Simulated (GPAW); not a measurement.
Fe3Ge:

```
Ge Fe
1.0
     0.00000    2.87559    2.87559
     2.87559    0.00000    2.87559
     2.87559    2.87559    0.00000
Ge Fe
1 3
Direct
  0.00000 0.00000 0.00000
  0.75000 0.75000 0.75000
  0.25000 0.25000 0.25000
  0.50000 0.50000 0.50000
```

The cell comes from a database or a generator and needn't be the stable form of this composition.

| Item | Value |
| --- | --- |
| Program | GPAW 26.7.0 |
| Task | relaxation of cell and atoms |
| Functional | PBEsol |
| Dispersion | D4 |
| Potentials or basis | PAW data sets generated in the run's folder for this functional |
| Cutoff | 600 eV |
| Basis | pw |
| k mesh | 7 × 7 × 7 |
| Occupations | fermi-dirac, width 0.05 eV |
| Spin | collinear spin, ferromagnetic start |
| Starting moments | [0.0, 3.0, 3.0, 3.0] μB |

At the start: pressure -11.9 GPa; volume 11.89 Å³/atom.

**Question.** How do energy, volume and symmetry change on relaxing?

**Answer.** Over 5 steps the energy falls by 33.4 meV/atom and the volume is 11.14 Å³/atom (-6.3 %); space group Fm-3m (No. 225, to 0.05 Å); moment 5.09 μB per cell.

Step by step:
```tsv
step	energy change (eV)	largest force (eV/Å)	pressure (GPa)	volume (Å³)
1	0.0000	0.0000	-11.87	47.56
2	-0.0347	0.0000	-11.11	47.11
3	0.0182	0.0000	17.66	41.77
4	-0.1327	0.0000	-1.38	44.82
5	-0.1337	0.0000	-0.10	44.57
```

Final structure:
```cif
data_structure
_symmetry_space_group_name_H-M 'P 1'
_symmetry_Int_Tables_number 1
_cell_length_a 3.9798
_cell_length_b 3.9798
_cell_length_c 3.9798
_cell_angle_alpha 60.000
_cell_angle_beta 60.000
_cell_angle_gamma 60.000
_cell_volume 44.57
loop_
_atom_site_label
_atom_site_type_symbol
_atom_site_fract_x
_atom_site_fract_y
_atom_site_fract_z
_atom_site_occupancy
Ge1 Ge 0.00000 0.00000 0.00000 1
Fe1 Fe 0.75000 0.75000 0.75000 1
Fe2 Fe 0.25000 0.25000 0.25000 1
Fe3 Fe 0.50000 0.50000 0.50000 1
```

Caveat: each step starts from the last one's moments, so a moment once lost doesn't come back; the real-space grid changes only in steps as the cell moves; pairwise dispersion overbinds metals, which lowers pressure and volume.

Timing: the PBEsol+D4 cell relaxation behind this (4 atoms in its input) took 9.5 min on one thread of Intel Xeon Platinum 8259CL (Skylake/Cascade Lake). The host was shared with other jobs, which can slow a run.
